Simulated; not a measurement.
Nb$_{3}$Si

```
Nb Si
1.0
     4.08387    0.00000    0.00000
     0.00000    4.08387    0.00000
     0.00000    0.00000    4.08387
Nb Si
3 1
Direct
  0.00000 0.50000 0.50000
  0.50000 0.50000 0.00000
  0.50000 0.00000 0.50000
  0.00000 0.00000 0.00000
```

Atom numbers follow the list: Nb1, Nb2, Nb3, Si4.

Structure from Materials Project entry mp-1004 (possibly hypothetical), not relaxed further.

Spin polarisation is left out, and whether a magnetic state lies lower isn't shown here.

All numbers are computed: DFT, PBEsol, all-electron LAPW, scalar-relativistic; DFT, PBEsol, PAW with the program's default frozen-core files, scalar-relativistic.

For LAPW: a Γ-centred 8×8×8 k mesh, Fermi–Dirac smearing of 0.03 eV, basis error target 1 meV/atom, no spin polarisation. PAW takes a cutoff of 420 eV at this cell (files made with PBE, cores remade for this functional). The runs share mesh, smearing and spin set-up. Values come from LAPW unless marked.

* Löwdin charges (with 0.17 e of the cell spilling out of the atomic basis, so their sizes and signs hang on that basis): Nb1 0.13, Si4 -0.23 e
* Volume per atom: 17.03 Å³

(1) Density of states at the Fermi level (0.2 eV bin): what does the calculation give?

(2) Band gap: what does the calculation give?

(3) Pressure at this cell: what does the calculation give?

(4) Bader charges (from the PAW run): what does the calculation give?

## Answers

(1) 5.41 states/eV per cell.

(2) none: with an odd electron count and no spin polarisation the bands can't all be full, a metal in this set-up (spin order or a larger cell could open a gap).

(3) -7.11 GPa.

(4) Nb1 +0.36, Si4 -1.07 e.

Time and hardware: of two timed runs behind this (inputs of 4 atoms), the shorter took 21 s of wall time and the longer 73 s, on one thread (processor not recorded). The program was a development build.
